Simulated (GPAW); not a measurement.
# GaP (P6_3mc) in GPAW: relaxation of cell and atoms with BP86

Aim: the relaxation of cell and atoms of GaP with BP86.

Everything below comes from runs of GPAW 26.7.0. Logs are shortened: lines on timing, memory, paths and dates and some standing lists are left out, and cuts for length are marked. The log counts tension as positive stress, the text compression.

## (1) Starting point

Symmetry: P6_3mc, No. 186, hexagonal system. Conventional cell: a = 3.842 Å, b = 3.842 Å, c = 6.333 Å, α = 90.00°, β = 90.00°, γ = 120.00°. Around Ga (site symmetry 3m) lie 4 P at 2.36 to 2.37 Å. P (site symmetry 3m) has 4 Ga at 2.36 to 2.37 Å as nearest neighbours.

Measurements of this composition are mostly on another form, of space group No. 216.

## (2) Relaxation of cell and atoms, BP86

File run.py:

```python
from ase.filters import FrechetCellFilter
from ase.io import read, write
from ase.optimize import BFGS
from gpaw import GPAW, PW, setup_paths

setup_paths.insert(0, '.')

atoms = read('GaP.cif')

calc = GPAW(mode=PW(600),
            xc='GGA_X_B88+GGA_C_P86',
            kpts={'size': (6, 6, 3), 'gamma': True},
            occupations={'name': 'fermi-dirac', 'width': 0.05},
            nbands=18,
            convergence={'density': 1e-06, 'energy': 1e-06, 'eigenstates': 1e-10},
            maxiter=150,
            txt='gpaw.txt')
atoms.calc = calc
opt = BFGS(FrechetCellFilter(atoms), trajectory='relax.traj', logfile='-')
done = opt.run(fmax=0.05, steps=60)
calc.write('gs.gpw')
write('result.traj', atoms)
print('Converged:', done)
print('Cell:', atoms.cell.cellpar().round(4))
print('Volume:', round(atoms.get_volume(), 4))
print(atoms.get_scaled_positions().round(5))
```

File GaP.cif:

```cif
data_GaP
_cell_length_a 3.84171888
_cell_length_b 3.84171888
_cell_length_c 6.33293273
_cell_angle_alpha 90.00000000
_cell_angle_beta 90.00000000
_cell_angle_gamma 120.00000000
_space_group_name_H-M_alt 'P1'
_space_group_name_Hall 'P 1'
_space_group_IT_number 1
loop_
_space_group_symop_operation_xyz
'x,y,z'
loop_
_atom_site_label
_atom_site_type_symbol
_atom_site_symmetry_multiplicity
_atom_site_Wyckoff_symbol
_atom_site_fract_x
_atom_site_fract_y
_atom_site_fract_z
_atom_site_occupancy
Ga1 Ga 1 a 0.3333333333 0.6666666667 0.0000544900 1
Ga2 Ga 1 a 0.6666666667 0.3333333333 0.5000544900 1
P1 P 1 a 0.3333333333 0.6666666667 0.3739455100 1
P2 P 1 a 0.6666666667 0.3333333333 0.8739455100 1
```

Potentials or basis: PAW data sets generated in the run's folder for this functional, pw.

On the command line:

```bash
> gpaw-setup -f GGA_X_B88+GGA_C_P86 Ga P
> OMP_NUM_THREADS=1 python run.py
```

gpaw.txt:

```text
__  _  _
 | _ |_)|_||  |
 |__||  | ||/\| - 26.7.0

Input parameters:
  mode=PW(ecut=600.0),
  convergence={'density': 1e-06, 'energy': 1e-06, 'eigenstates': 1e-10},
  kpts=MonkhorstPack(size=(6, 6, 3), gamma=True),
  maxiter=150,
  nbands=18,
  occupations=Occupations(name='fermi-dirac', width=0.05),
  xc=XC(name='GGA_X_B88+GGA_C_P86')

Diagonalizing LCAO Hamiltonian
Converting LCAO to pw mode

            P

            Ga
        P

        Ga

Atoms  # Å, Bohr magnetons
|   | symbol |         x |        y |        z |    initial magnetic moments |
|---|--------|-----------|----------|----------|-----------------------------|
| 0 |     Ga | -0.000000 | 2.218017 | 0.000345 | ( 0.0000,  0.0000,  0.0000) |
| 1 |     Ga |  1.920859 | 1.109009 | 3.166811 | ( 0.0000,  0.0000,  0.0000) |
| 2 |      P | -0.000000 | 2.218017 | 2.368172 | ( 0.0000,  0.0000,  0.0000) |
| 3 |      P |  1.920859 | 1.109009 | 5.534638 | ( 0.0000,  0.0000,  0.0000) |

Unit cell  # Å
| periodic |         x |        y |        z |  lengths |     angles |
|----------|-----------|----------|----------|----------|------------|
|      yes |  3.841719 | 0.000000 | 0.000000 | 3.841719 |  90.000000 |
|      yes | -1.920859 | 3.327026 | 0.000000 | 3.841719 |  90.000000 |
|      yes |  0.000000 | 0.000000 | 6.332933 | 6.332933 | 120.000000 |

Number of symmetries: 6
Symmetry operations  # r_c * U_cc + t_c -> r_c
|   | kind |            matrix            |
|---|------|------------------------------|
| 0 |  σ   |  1, 1, 0,  0,-1, 0,  0, 0, 1 |
| 1 |  E   |  1, 0, 0,  0, 1, 0,  0, 0, 1 |
| 2 |  C3  |  0, 1, 0, -1,-1, 0,  0, 0, 1 |
| 3 |  σ   |  0,-1, 0, -1, 0, 0,  0, 0, 1 |
| 4 |  σ   | -1, 0, 0,  1, 1, 0,  0, 0, 1 |
| 5 |  C3  | -1,-1, 0,  1, 0, 0,  0, 0, 1 |

BZ-sampling:
  Number of BZ points: 108
  Number of IBZ points: 17
[... 183 lines left out ...]
Gap: 1.387 eV
Transition (v -> c):
  (s=0, k=0, n=7, [0.00, 0.00, 0.00]) -> (s=0, k=0, n=8, [0.00, 0.00, 0.00])
No difference between direct/indirect transitions

Stress tensor  # eV/Ang^3
|         x |         y |         z |
|-----------|-----------|-----------|
| -0.030514 |  0.000000 |  0.000000 |
|  0.000000 | -0.030514 |  0.000000 |
|  0.000000 |  0.000000 | -0.030151 |

Forces  # eV/Ang
|        x |        y |        z |
|----------|----------|----------|
|  0.00000 |  0.00000 |  0.01502 |  # Ga   0
| -0.00000 | -0.00000 |  0.01502 |  # Ga   1
|  0.00000 |  0.00000 | -0.01502 |  # P    2
| -0.00000 |  0.00000 | -0.01502 |  # P    3

Interpolating wave functions to new cell

            P

            Ga
        P

        Ga

Atoms  # Å, Bohr magnetons
|   | symbol |         x |        y |        z |    initial magnetic moments |
|---|--------|-----------|----------|----------|-----------------------------|
| 0 |     Ga | -0.000000 | 2.222914 | 0.000561 | ( 0.0000,  0.0000,  0.0000) |
| 1 |     Ga |  1.925100 | 1.111457 | 3.173935 | ( 0.0000,  0.0000,  0.0000) |
| 2 |      P | -0.000000 | 2.222914 | 2.373123 | ( 0.0000,  0.0000,  0.0000) |
| 3 |      P |  1.925100 | 1.111457 | 5.546497 | ( 0.0000,  0.0000,  0.0000) |

Unit cell  # Å
| periodic |         x |         y |         z |  lengths |     angles |
|----------|-----------|-----------|-----------|----------|------------|
|      yes |  3.850200 | -0.000000 |  0.000000 | 3.850200 |  90.000000 |
|      yes | -1.925100 |  3.334371 | -0.000000 | 3.850200 |  90.000000 |
|      yes | -0.000000 | -0.000000 |  6.346748 | 6.346748 | 120.000000 |

Number of symmetries: 6
Symmetry operations  # r_c * U_cc + t_c -> r_c
|   | kind |            matrix            |
|---|------|------------------------------|
| 0 |  σ   |  1, 1, 0,  0,-1, 0,  0, 0, 1 |
| 1 |  E   |  1, 0, 0,  0, 1, 0,  0, 0, 1 |
| 2 |  C3  |  0, 1, 0, -1,-1, 0,  0, 0, 1 |
| 3 |  σ   |  0,-1, 0, -1, 0, 0,  0, 0, 1 |
| 4 |  σ   | -1, 0, 0,  1, 1, 0,  0, 0, 1 |
| 5 |  C3  | -1,-1, 0,  1, 0, 0,  0, 0, 1 |

BZ-sampling:
  Number of BZ points: 108
  Number of IBZ points: 17
[... 180 lines left out ...]
Gap: 1.369 eV
Transition (v -> c):
  (s=0, k=0, n=7, [0.00, 0.00, 0.00]) -> (s=0, k=0, n=8, [0.00, 0.00, 0.00])
No difference between direct/indirect transitions

Stress tensor  # eV/Ang^3
|         x |         y |         z |
|-----------|-----------|-----------|
| -0.026437 |  0.000000 | -0.000000 |
|  0.000000 | -0.026437 | -0.000000 |
| -0.000000 | -0.000000 | -0.026233 |

Forces  # eV/Ang
|       x |        y |        z |
|---------|----------|----------|
| 0.00000 | -0.00000 |  0.00764 |  # Ga   0
| 0.00000 |  0.00000 |  0.00764 |  # Ga   1
| 0.00000 | -0.00000 | -0.00764 |  # P    2
| 0.00000 |  0.00000 | -0.00764 |  # P    3

Interpolating wave functions to new cell

            P

            Ga
        P

        Ga

Atoms  # Å, Bohr magnetons
|   | symbol |         x |        y |        z |    initial magnetic moments |
|---|--------|-----------|----------|----------|-----------------------------|
| 0 |     Ga | -0.000000 | 2.256881 | 0.001447 | ( 0.0000,  0.0000,  0.0000) |
| 1 |     Ga |  1.954517 | 1.128441 | 3.222933 | ( 0.0000,  0.0000,  0.0000) |
| 2 |      P | -0.000000 | 2.256881 | 2.408224 | ( 0.0000,  0.0000,  0.0000) |
| 3 |      P |  1.954517 | 1.128441 | 5.629711 | ( 0.0000,  0.0000,  0.0000) |

Unit cell  # Å
| periodic |         x |         y |        z |  lengths |     angles |
|----------|-----------|-----------|----------|----------|------------|
|      yes |  3.909033 | -0.000000 | 0.000000 | 3.909033 |  90.000000 |
|      yes | -1.954517 |  3.385322 | 0.000000 | 3.909033 |  90.000000 |
|      yes |  0.000000 |  0.000000 | 6.442972 | 6.442972 | 120.000000 |

Number of symmetries: 6
Symmetry operations  # r_c * U_cc + t_c -> r_c
|   | kind |            matrix            |
|---|------|------------------------------|
| 0 |  σ   |  1, 1, 0,  0,-1, 0,  0, 0, 1 |
| 1 |  E   |  1, 0, 0,  0, 1, 0,  0, 0, 1 |
| 2 |  C3  |  0, 1, 0, -1,-1, 0,  0, 0, 1 |
| 3 |  σ   |  0,-1, 0, -1, 0, 0,  0, 0, 1 |
| 4 |  σ   | -1, 0, 0,  1, 1, 0,  0, 0, 1 |
| 5 |  C3  | -1,-1, 0,  1, 0, 0,  0, 0, 1 |

BZ-sampling:
  Number of BZ points: 108
  Number of IBZ points: 17
[... 182 lines left out ...]
Gap: 1.245 eV
Transition (v -> c):
  (s=0, k=0, n=7, [0.00, 0.00, 0.00]) -> (s=0, k=0, n=8, [0.00, 0.00, 0.00])
No difference between direct/indirect transitions

Stress tensor  # eV/Ang^3
|         x |         y |         z |
|-----------|-----------|-----------|
| -0.001609 |  0.000000 |  0.000000 |
|  0.000000 | -0.001609 |  0.000000 |
|  0.000000 |  0.000000 | -0.001784 |

Forces  # eV/Ang
|        x |        y |        z |
|----------|----------|----------|
| -0.00000 | -0.00000 | -0.02544 |  # Ga   0
|  0.00000 |  0.00000 | -0.02544 |  # Ga   1
|  0.00000 | -0.00000 |  0.02544 |  # P    2
|  0.00000 |  0.00000 |  0.02544 |  # P    3

# Writing to gs.gpw (mode='')
```

stdout:

```text
Step          Energy          fmax
BFGS:    0      -17.416915        0.617479
BFGS:    1      -17.432158        0.538527
BFGS:    2      -17.483632        0.038021
Converged: True
Cell: [  3.909   3.909   6.443  90.     90.    120.   ]
Volume: 85.262
[[3.3333e-01 6.6667e-01 2.2000e-04]
 [6.6667e-01 3.3333e-01 5.0022e-01]
 [3.3333e-01 6.6667e-01 3.7378e-01]
 [6.6667e-01 3.3333e-01 8.7378e-01]]
```

Wall time 57 s (1 thread of Arm Neoverse V1, shared host); peak memory 0.2 GiB.

What came out:

```
Free energy                            : -17.4836 eV
Relaxed volume                         : 21.32 Å³/atom
Relaxed cell                           : a = 3.909 Å, b = 3.909 Å, c = 6.443 Å, α = 90.00°, β = 90.00°, γ = 120.00°
Space group after relaxing (to 0.05 Å) : P6_3mc (No. 186)
Energy gained by relaxing              : 16.7 meV/atom
Ionic steps                            : 3
Pressure after relaxing                : 0.3 GPa
Largest force after relaxing           : 0.025 eV/Å
Band gap on the k mesh                 : 1.25 eV, direct
```

Forces on the atoms (eV/Å):
```
Ga   0.000  0.000 -0.025
Ga   0.000  0.000 -0.025
P    0.000  0.000  0.025
P    0.000  0.000  0.025
```

The path:
```tsv
step	energy change (eV)	largest force (eV/Å)	pressure (GPa)	volume (Å³)
1	0.0000	0.0150	4.87	80.94
2	-0.0152	0.0076	4.22	81.48
3	-0.0667	0.0254	0.27	85.26
```

Final structure:
```
CELL_PARAMETERS angstrom
3.90903 0.00000 0.00000
-1.95452 3.38532 0.00000
0.00000 0.00000 6.44297
ATOMIC_POSITIONS crystal
Ga 0.33333 0.66667 0.00022
Ga 0.66667 0.33333 0.50022
P 0.33333 0.66667 0.37378
P 0.66667 0.33333 0.87378
```

Caveat: the data sets keep Ga 3d, Li 1s and Be 1s frozen, and some such compounds lay over 1.5 % in volume off other programs; the real-space grid changes only in steps as the cell moves; an odd mesh through Γ misses points on the zone boundary, where band edges often lie.
